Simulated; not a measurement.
CSO: the effect of functional

The system is CSO.

```
CELL_PARAMETERS angstrom
3.29399 1.90179 2.02352
-3.29399 1.90179 2.02352
0.00000 -3.80357 2.02352
ATOMIC_POSITIONS crystal
S 0.54100 0.54100 0.54100
O 0.99149 0.99149 0.99149
C 0.79770 0.79770 0.79770
```

The cell comes from a database or a generator and needn't be the stable form of this composition.

Alike in all runs:

- Program: an electronic-structure code
- Task: band structure
- Potentials or basis: all-electron LAPW, scalar-relativistic
- Basis error allowed: 0.002 eV/atom
- k mesh: 7 × 7 × 7
- Occupations: fermi-dirac, width 0.05 eV
- Spin: no spin polarisation

| functional | cutoff | gap on the mesh (eV) | pressure (GPa) | largest force (eV/Å) |
| --- | --- | --- | --- | --- |
| PBEsol | 788 eV (chosen from the basis error) | ? | ? | ? |
| LDA | 791 eV (chosen from the basis error) | 4.78 | -2.3 | 1.36 |
| r2SCAN | 787 eV (chosen from the basis error) | 5.37 | -1.8 | 1.62 |

Problem. What does the run with functional PBEsol give?

Solution. gap on the mesh 4.91 eV; pressure -0.7 GPa; largest force 0.99 eV/Å.

Caveats: forces of over 1 eV/Å show positions far from the minimum, so gaps and moduli don't describe the material at rest (some runs).

A k mesh can miss the band edges.

Wall times with 3 atoms in the input: PBEsol band structure, 69 s; LDA band structure, 71 s; r2SCAN band structure, 74 s. They ran on 2 threads of Arm Neoverse V2. Each time covers all that its run computed. The hosts were shared with other jobs. The program was a development build.
